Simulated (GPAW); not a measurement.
## SnTe: relaxation of cell and atoms with PBEsol

The system is SnTe.

```
Te Sn
1.0
     0.00000    3.15085    3.15085
     3.15085    0.00000    3.15085
     3.15085    3.15085    0.00000
Te Sn
1 1
Direct
  0.50000 0.50000 0.50000
  0.00000 0.00000 0.00000
```

| Property | Result |
| --- | --- |
| Program | GPAW 26.7.0 |
| Task | relaxation of cell and atoms |
| Functional | PBEsol |
| Potentials or basis | PAW data sets generated in the run's folder for this functional |
| Cutoff | 600 eV |
| Basis | pw |
| k mesh | 7 × 7 × 7 |
| Occupations | fermi-dirac, width 0.05 eV |
| Spin | no spin polarisation |
| Maxiter | 150 |
| Optimizer | BFGS |
| Fmax | 0.02 eV/Å |
| Max steps | 60 |
| Convergence | density=1e-05 forces=0.0001 |

```json
{
  "Relaxed volume": "30.83 Å³/atom",
  "Relaxed cell": "a = 4.435 Å, b = 4.435 Å, c = 4.435 Å, α = 60.00°, β = 60.00°, γ = 60.00°",
  "Space group after relaxing (to 0.05 Å)": "Fm-3m (No. 225)",
  "Energy gained by relaxing": "0.9 meV/atom",
  "Ionic steps": "3",
  "Pressure after relaxing": "0.0 GPa"
}
```

The path:
| step | energy change (eV) | largest force (eV/Å) | pressure (GPa) | volume (Å³) |
| --- | --- | --- | --- | --- |
| 1 | 0.0000 | 0.0000 | -0.65 | 62.56 |
| 2 | -0.0006 | 0.0000 | -0.53 | 62.39 |
| 3 | -0.0017 | 0.0000 | 0.01 | 61.66 |

Final structure:
```
CELL_PARAMETERS angstrom
0.00000 3.13570 3.13570
3.13570 0.00000 3.13570
3.13570 3.13570 0.00000
ATOMIC_POSITIONS crystal
Te 0.50000 0.50000 0.50000
Sn 0.00000 0.00000 0.00000
```

Levels at points of the mesh, in eV from the Fermi level:
```
           k point  band 8  band 9  band 10  band 11  band 12  band 13
(0.00, 0.00, 0.00)   -2.23   -2.23    -2.23     3.31     3.31     3.31
```

Run time: 43 s on 1 thread of Arm Neoverse V2, on a shared host, peak memory 0.19 GiB.

Caveat: this odd mesh misses L, where the gap lies, so gap, dielectric constants and Born charges aren't listed; the real-space grid changes only in steps as the cell moves. Spin-orbit coupling is left out, which matters for the levels of Te.
